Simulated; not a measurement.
**Pb: the effect of functional**

The system is Pb.

```
Pb
1.0
     0.00000    3.41592    3.41592
     3.41592    0.00000    3.41592
     3.41592    3.41592    0.00000
Pb
2
Cartesian
  1.7080 1.7080 1.7080
  0.0000 0.0000 0.0000
```

This isn't the form of Pb at room conditions, which is fcc.

The cell isn't the ideal one: volume scaled by 0.98.

Alike in all runs:

| Quantity | Value |
| --- | --- |
| Program | unnamed code |
| Task | single point |
| Potentials or basis | all-electron LAPW, scalar-relativistic |
| Cutoff | 235 eV (chosen from the basis error) |
| Basis error allowed | 0.001 eV/atom |
| k mesh | 7 × 7 × 7 |
| Occupations | fermi-dirac, width 0.05 eV |
| Spin | no spin polarisation |

```tsv
functional	pressure (GPa)
LDA	-0.1
PBEsol	?
r2SCAN	1.8
```

Question: What does the run with functional PBEsol give?

Answer: Pressure 1.1 GPa.

Run times: 3 timed runs behind this (inputs of 2 atoms) took 30 to 55 s of wall time each, on one thread of Intel Xeon at 2.5 GHz (Skylake/Cascade Lake). The hosts were shared, and the program was a development build.
